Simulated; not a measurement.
## Two inputs for Li6WO6

Cell: a Materials Project structure (computed, not necessarily an observed phase).

Space group R-3:H (No. 148); a = 5.6775, c = 13.5450 Å, γ = 120.00°.

| site | Wyckoff | site symmetry | x | y | z |
| --- | --- | --- | --- | --- | --- |
| Li | 18f | 1 | 0.3541 | 0.0722 | 0.5611 |
| W | 3a | -3. | 0.0000 | 0.0000 | 0.0000 |
| O | 18f | 1 | 0.3806 | 0.0645 | 0.4157 |

One atom of each set is listed; the run and its k-mesh use a cell of 13 atoms with edges of 5.58, 5.58, 5.58 Å.

Reference run. All values are calculated (DFT, PBE, plane waves and PAW, scalar-relativistic, 420 eV cutoff, Γ-centred 4×4×4 k-points, Fermi–Dirac smearing 0.02 eV), not measured.

Problem. The input is changed as follows: `basis.xc_grid`: not typed → 3; `hamiltonian.hubbard`: not typed → {sites: [{species: W, l: d, u_eff: 5.0}], double_counting: amf}; `kpoints.mp_grid.shift`: not typed → [0.5, 0.5, 0.5]. What happens to V_zz (10²¹ V/m²) and η?

Solution. 

```
site  V_zz reference  η reference  V_zz changed  η changed
  Li           -0.19         0.55         -0.19       0.55
   W            0.69         0.00          0.95       0.00
   O           -1.14         0.52         -1.24       0.63
```

The largest change of V_zz is on W, from 0.69 to 0.95. In per cent, |V_zz| changes by +37 on W, +8 on O (all sites that start above 0.5). SCF iterations: 6 and 9.

On the reference run: Without spin–orbit coupling the gradients at and beside W can be off by some per cent, at some sites by more. With these PAW files V_zz is typically within 2 to 3 % of all-electron values, but misses above 10 % occur on Li.

Timing: of two timed runs behind this (inputs of 13 atoms), the shorter took 11 s of wall time and the longer 13 s, on one thread of Intel Xeon Platinum 8375C (Ice Lake). Launch command: `dft run input.yaml --threads 1 --pin off --max-ram 2560MiB --backend cpu --events-out ev --progress --plain --runs-dir out`. The hosts were shared, and the program was a development build.
